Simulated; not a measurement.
## CrSBr: the effect of Hubbard term

The system is CrSBr.

```
Br Cr S
1.0
     3.54046    0.00000    0.00000
     0.00000    4.75547    0.00000
     0.00000    0.00000    8.39404
Br Cr S
2 2 2
Direct
  0.50000 0.50000 0.33404
  0.00000 0.00000 0.66596
  0.00000 0.50000 0.12126
  0.50000 0.00000 0.87874
  0.00000 0.00000 0.07050
  0.50000 0.50000 0.92950
```

The cell is a database's computed one.

Alike in all runs:

* Program: an electronic-structure code
* Task: projected density of states
* Functional: PBEsol
* Potentials or basis: built-in PAW
* Cutoff: 420 eV (not typed: the program's choice for these potentials)
* k mesh: 8 × 6 × 3
* Occupations: fermi-dirac, width 0.05 eV
* Spin: collinear spin, ferromagnetic start
* Starting moments: [0.0, 0.0, 3.0, 3.0, 0.0, 0.0] μB
* Hubbard projectors: ortho-atomic (the default)
* Double counting: fll (the default)

```tsv
Hubbard term	gap on the mesh (eV)	pressure (GPa)	largest force (eV/Å)
none	0.30	-2.9	0.34
Cr d U = 1 eV	0.48	-2.1	0.25
Cr d U = 2 eV	0.58	-1.4	0.16
Cr d U = 3 eV	0.55	-0.5	0.09
Cr d U = 4 eV	0.46	0.3	0.15
Cr d U = 5 eV	?	?	?
Cr d U = 6 eV	0.22	2.2	0.26
Cr d U = 8 eV	none	4.4	0.43
```

Task: What does the run with Hubbard term Cr d U = 5 eV give?

Result: gap on the mesh 0.35 eV; pressure 1.2 GPa; largest force 0.21 eV/Å.

Worked out: A parabola through the other rows of the pressure, of slope 0.959 GPa per eV there, gives 1.3 GPa, against the run's 1.2. A parabola through the other rows of the largest force, of slope 0.0463 eV/Å per eV there, gives 0.16 eV/Å, against the run's 0.21.

Caveats: only a ferromagnetic start was run, and an antiferromagnetic order may lie lower in energy; the PAW data sets come from PBE, with cores solved anew for the run's functional, which leaves a small shift of forces and pressure; the density of states is complete only up to the lowest level of the last band computed; odd divisions of the mesh miss points on the zone boundary, where band edges often lie, so the gap on the mesh can be too wide (some runs); the magnetic or orbital state may not be the lowest (some runs).

A k mesh can miss the band edges.

A gap of «none» marks a metal or a gap under the smearing width.

Timing: 8 timed runs behind this (inputs of 6 atoms) took 46 s to 3.5 min of wall time each (median 52 s), on 2 threads of Arm Neoverse V2. Launch command: `dft run input.yaml --threads 2 --pin off --max-ram 5632MiB --backend cpu --events-out ev --progress --plain --runs-dir out`. The hosts were shared, and the program was a development build.
